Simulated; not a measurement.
The system is In2Ag.

```xyz
6
Lattice="-3.4345 3.4345 2.8020 3.4345 -3.4345 2.8020 3.4345 3.4345 -2.8020" Properties=species:S:1:pos:R:3 pbc="T T T"
In    1.0853    2.3492    0.0000
In   -1.0853    2.3492    2.8020
In    2.3492    1.0853    2.8020
In    4.5198    1.0853    0.0000
Ag    0.0000    0.0000    1.4010
Ag    0.0000    0.0000    4.2030
```

```yaml
Program: an electronic-structure code
Task: relaxation of cell and atoms
Functional: PBEsol
Potentials_or_basis: built-in PAW earlier set
Cutoff: "710 eV (not typed: the program's choice for these potentials)"
k_mesh: 6 × 6 × 6
Occupations: fermi-dirac, width 0.05 eV
Spin: no spin polarisation
```

At the start: volume 22.03 Å³/atom.

Problem. How do energy, volume and symmetry change on relaxing?

Solution. It ends after 5 steps and the volume is 21.72 Å³/atom (-1.4 %); space group I4/mcm (No. 140, to 0.05 Å).

Step by step:
| step | energy change (eV) | largest force (eV/Å) | volume (Å³) |
| --- | --- | --- | --- |
| 1 | 0.0000 | 0.1551 | 132.21 |
| 2 | -0.0113 | 0.1083 | 129.15 |
| 3 | -0.0165 | 0.0181 | 130.30 |
| 4 | -0.0166 | 0.0038 | 130.29 |
| 5 | -0.0165 | 0.0038 | 130.29 |

Final structure:
```xyz
6
Lattice="-3.4243 3.4243 2.7779 3.4243 -3.4243 2.7779 3.4243 3.4243 -2.7779" Properties=species:S:1:pos:R:3 pbc="T T T"
In    1.0582    2.3661    0.0000
In   -1.0582    2.3661    2.7779
In    2.3661    1.0582    2.7779
In    4.4825    1.0582    0.0000
Ag    0.0000    0.0000    1.3890
Ag    0.0000    0.0000    4.1669
```

Caveat: the plane-wave basis is chosen anew once the cell has moved, so the energies of steps on either side of that aren't comparable; the PAW data sets come from PBE, with cores solved anew for the run's functional, which leaves a small shift of forces and pressure.

Timing: the PBEsol cell relaxation behind this (6 atoms in its input) took 84 s on 2 threads of Arm Neoverse V2, with a peak memory of 0.87 GiB. Command: `dft run input.yaml --threads 2 --pin off --max-ram 5632MiB --backend cpu --events-out ev --progress --plain --runs-dir out`. The host was shared with other jobs. The program was a development build.
